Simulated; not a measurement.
The cell is CsAu (Pm-3m) from a database structure; cell and atoms were relaxed with r2SCAN. Cs has 8 Au at 3.70 Å; Au has 8 Cs at 3.70 Å.

Space group Pm-3m (No. 221). a = 4.277 Å, b = 4.277 Å, c = 4.277 Å, α = 90.00°, β = 90.00°, γ = 90.00°
```tsv
atom	site	symmetry	x	y	z
Cs	1a	m-3m	0.0000	0.0000	0.0000
Au	1b	m-3m	0.5000	0.5000	0.5000
```

The questions ask for values computed with a plane-wave code on this geometry. No magnetic order and no zero-point or thermal motion.

Given (6×6×6 mesh): LDA gives an indirect gap of 0.91 eV, from R to X; the least direct gap is 1.59 eV at R.

Question: How does the gap change from LDA to PBE+SOC (6×6×6)?

Answer: With PBE+SOC the valence top lies at R and the conduction bottom at X, 0.96 eV higher; the smallest vertical gap, at R, is 1.23 eV. Spin-orbit coupling itself accounts for -0.03 eV. The gap differs by +0.05 eV from LDA's.

Question: What does HSE06 give for the gap (4×4×4 mesh)?

Answer: The HSE06 gap is indirect, 1.18 eV (R to X), below the direct gap of 1.83 eV at R. The gap differs by +0.27 eV from LDA's.

Question: How does the gap change from LDA to r2SCAN0 (4×4×4)?

Answer: With r2SCAN0 the valence top lies at R and the conduction bottom at X, 2.07 eV higher; the smallest vertical gap, at R, is 2.70 eV. The gap differs by +1.16 eV from LDA's.

Question: Estimate the gap with Hartree-Fock on 4×4×4.

Answer: Hartree-Fock gives an indirect gap of 4.56 eV, from R to X; the least direct gap is 5.23 eV at R. The gap differs by +3.65 eV from LDA's.

Question: Order these levels by the gap that they give, smallest first.
A. Hartree-Fock
B. r2SCAN
C. r2SCAN0
D. LDA
E. PBE0
F. HSE06
G. DDH-PBE0
H. PBE

Answer: D (0.91 eV), H (0.99 eV), F (1.18 eV), B (1.32 eV), G (1.57 eV), E (1.78 eV), C (2.07 eV), A (4.56 eV).

Question: Roughly how does the cost of the DDH-PBE0 run (4×4×4) compare with r2SCAN's (6×6×6)?

Answer: About 18 times as much (2.7 core-minutes against 9 core-seconds, on 2 threads of Arm Neoverse N1, on a shared host).

Question: What are ε∞ and the Born charges with PBE?

Answer: The electronic dielectric tensor ε∞ is 5.39 in all directions. Born charges, averaged over directions: Cs +1.24, Au -1.24 e.

Question: Relaxed again with PBEsol, is the cell stable at the zone centre, and where do its optical modes lie?

Answer: The optical mode at Γ lies at 59 cm⁻¹ without the longitudinal term. With the long-range field the highest mode reaches 74 cm⁻¹. The program warns that the force constants, and all that is formed from them, aren't settled on this k mesh.

Only the levels marked +SOC include spin-orbit coupling.

The meshes of the hybrids are coarse, so their gaps aren't converged to the digits shown.
